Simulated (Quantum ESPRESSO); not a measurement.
# NbB2 (P6/mmm) in Quantum ESPRESSO: reference runs, part 2 of 2

Quantum ESPRESSO 7.5.

## 3. Single point, PBEsol (atoms moved at random, drawn with an rms of 0.05 Å)

pw.in

```
&CONTROL
  calculation = 'scf'
  prefix = 'pwscf'
  outdir = './tmp'
  pseudo_dir = './pseudo'
  tprnfor = .true.
  tstress = .true.
  disk_io = 'nowf'
/
&SYSTEM
  ibrav = 0
  nat = 3
  ntyp = 2
  ecutwfc = 45
  ecutrho = 360
  nbnd = 16
  occupations = 'smearing'
  smearing = 'fd'
  degauss = 0.00367493
/
&ELECTRONS
  conv_thr = 6d-10
  electron_maxstep = 120
  mixing_beta = 0.5
/
ATOMIC_SPECIES
Nb    92.9064 nb_pbesol_v1.uspp.F.UPF
B     10.8100 b_pbesol_v1.4.uspp.F.UPF
CELL_PARAMETERS angstrom
   3.0860000000    0.0000000000    0.0000000000
  -1.5430000000    2.6725543961    0.0000000000
   0.0000000000    0.0000000000    3.3060000000
ATOMIC_POSITIONS crystal
Nb    -0.0018930000   -0.0058310000    0.0104350000
B      0.6603580000    0.3300920000    0.4948110000
B      0.3403960000    0.6555260000    0.5180550000
K_POINTS automatic
10 10 8 0 0 0
```

Potentials or basis: GBRV 1.5 PBEsol.

On the command line:

```bash
$ OMP_NUM_THREADS=1 mpirun -n 2 pw.x -nk 2 -in pw.in > pw.out
```

pw.out:

```text
This program is part of the open-source Quantum ESPRESSO suite
     for quantum simulation of materials; please cite
[... 10 lines left out ...]
     --------------------
     sticks:   dense  smooth     PW     G-vecs:    dense   smooth      PW
     Sum         847     421    127                21199     7539    1317

     Using Slab Decomposition

     bravais-lattice index     =            0
     lattice parameter (alat)  =       5.8317  a.u.
     unit-cell volume          =     184.0017 (a.u.)^3
     number of atoms/cell      =            3
     number of atomic types    =            2
     number of electrons       =        19.00
     number of Kohn-Sham states=           16
     kinetic-energy cutoff     =      45.0000  Ry
     charge density cutoff     =     360.0000  Ry
     scf convergence threshold =      6.0E-10
     mixing beta               =       0.5000
     number of iterations used =            8  plain     mixing
     Exchange-correlation= SLA  PW   PSX  PSC
                           (   1   4  10   8   0   0   0)

     celldm(1)=   5.831695  celldm(2)=   0.000000  celldm(3)=   0.000000
     celldm(4)=   0.000000  celldm(5)=   0.000000  celldm(6)=   0.000000

     crystal axes: (cart. coord. in units of alat)
               a(1) = (   1.000000   0.000000   0.000000 )
               a(2) = (  -0.500000   0.866025   0.000000 )
               a(3) = (   0.000000   0.000000   1.071290 )

     reciprocal axes: (cart. coord. in units 2 pi/alat)
               b(1) = (  1.000000  0.577350 -0.000000 )
               b(2) = (  0.000000  1.154701  0.000000 )
               b(3) = (  0.000000 -0.000000  0.933454 )

     PseudoPot. # 1 for Nb read from file:
     nb_pbesol_v1.uspp.F.UPF
     Pseudo is Ultrasoft + core correction, Zval = 13.0
     Generated by new atomic code, or converted to UPF format
     Using radial grid of  887 points,  6 beta functions with:
                l(1) =   0
                l(2) =   0
                l(3) =   1
                l(4) =   1
                l(5) =   2
                l(6) =   2
     Q(r) pseudized with  6 coefficients,  rinner =    1.000   1.000   1.000
                                                       1.000   1.000

     PseudoPot. # 2 for B  read from file:
     b_pbesol_v1.4.uspp.F.UPF
     Pseudo is Ultrasoft + core correction, Zval =  3.0
     Generated by new atomic code, or converted to UPF format
     Using radial grid of  781 points,  4 beta functions with:
                l(1) =   0
                l(2) =   0
                l(3) =   1
                l(4) =   1
     Q(r) pseudized with  8 coefficients,  rinner =    1.100   1.100   1.100

     atomic species   valence    mass     pseudopotential
     Nb               13.00    92.90640     Nb( 1.00)
     B                 3.00    10.81000     B ( 1.00)

     No symmetry found

   Cartesian axes

     site n.     atom                  positions (alat units)
         1        Nb     tau(   1) = (   0.0010225  -0.0050498   0.0111789  )
         2        B      tau(   2) = (   0.4953120   0.2858681   0.5300859  )
         3        B      tau(   3) = (   0.0126330   0.5677022   0.5549870  )

     number of k points=   404  Fermi-Dirac smearing, width (Ry)=  0.0037

     Number of k-points >= 100: set verbosity='high' to print them.

     Dense  grid:    21199 G-vectors     FFT dimensions: (  36,  36,  40)

     Smooth grid:     7539 G-vectors     FFT dimensions: (  25,  25,  27)

     Initial potential from superposition of free atoms

     starting charge      18.9970, renormalised to      19.0000
     Starting wfcs are   21 randomized atomic wfcs

     Self-consistent Calculation

     iteration #  1     ecut=    45.00 Ry     beta= 0.50
     Davidson diagonalization with overlap
     ethr =  1.00E-02,  avg # of iterations =  2.8

     total energy              =    -130.49952014 Ry
     estimated scf accuracy    <       0.84276063 Ry

     iteration #  2     ecut=    45.00 Ry     beta= 0.50
     Davidson diagonalization with overlap
     ethr =  4.44E-03,  avg # of iterations =  2.3

     total energy              =    -130.74055976 Ry
     estimated scf accuracy    <       0.34074514 Ry

     iteration #  3     ecut=    45.00 Ry     beta= 0.50
     Davidson diagonalization with overlap
     ethr =  1.79E-03,  avg # of iterations =  1.3

     total energy              =    -130.81164197 Ry
     estimated scf accuracy    <       0.00322461 Ry

     iteration #  4     ecut=    45.00 Ry     beta= 0.50
     Davidson diagonalization with overlap
     ethr =  1.70E-05,  avg # of iterations =  5.4

     total energy              =    -130.81273562 Ry
     estimated scf accuracy    <       0.00016170 Ry

     iteration #  5     ecut=    45.00 Ry     beta= 0.50
     Davidson diagonalization with overlap
     ethr =  8.51E-07,  avg # of iterations =  2.9

     total energy              =    -130.81276437 Ry
     estimated scf accuracy    <       0.00000852 Ry

     iteration #  6     ecut=    45.00 Ry     beta= 0.50
     Davidson diagonalization with overlap
     ethr =  4.49E-08,  avg # of iterations =  2.2

     total energy              =    -130.81276558 Ry
     estimated scf accuracy    <       0.00000018 Ry

     iteration #  7     ecut=    45.00 Ry     beta= 0.50
     Davidson diagonalization with overlap
     ethr =  9.67E-10,  avg # of iterations =  3.7

     total energy              =    -130.81276568 Ry
     estimated scf accuracy    <          9.4E-09 Ry

     iteration #  8     ecut=    45.00 Ry     beta= 0.50
     Davidson diagonalization with overlap
     ethr =  4.97E-11,  avg # of iterations =  2.2

     End of self-consistent calculation

     Number of k-points >= 100: set verbosity='high' to print the bands.

     the Fermi energy is    18.7593 ev

!    total energy              =    -130.81276568 Ry
     estimated scf accuracy    <          4.0E-10 Ry
     smearing contrib. (-TS)   =      -0.00062547 Ry
     internal energy E=F+TS    =    -130.81214021 Ry

     The total energy is F=E-TS. E is the sum of the following terms:
     one-electron contribution =      -7.40161824 Ry
     hartree contribution      =      15.64824171 Ry
     xc contribution           =     -24.46388237 Ry
     ewald contribution        =    -114.59488132 Ry

     convergence has been achieved in   8 iterations

     Forces acting on atoms (cartesian axes, Ry/au):

     atom    1 type  1   force =     0.00404051   -0.00153437   -0.00786773
     atom    2 type  2   force =     0.02659929   -0.01168805    0.02171321
     atom    3 type  2   force =    -0.03063980    0.01322243   -0.01384548

     Total force =     0.051976     Total SCF correction =     0.000007

     Computing stress (Cartesian axis) and pressure

          total   stress  (Ry/bohr**3)                   (kbar)     P=        7.24
   0.00011893  -0.00001896   0.00000649           17.50       -2.79        0.95
  -0.00001896   0.00009480  -0.00000193           -2.79       13.94       -0.28
   0.00000649  -0.00000193  -0.00006599            0.95       -0.28       -9.71

=------------------------------------------------------------------------------=
   JOB DONE.
=------------------------------------------------------------------------------=
```

What came out:

* Free energy: -1779.7983 eV
* Pressure: 0.7 GPa
* Largest force: 0.933 eV/Å
* Band gap on the k mesh: none (metal or under the smearing width)

Forces in eV/Å, atoms in the order of the input:
```
Nb   0.104 -0.039 -0.202
B    0.684 -0.301  0.558
B   -0.788  0.340 -0.356
```
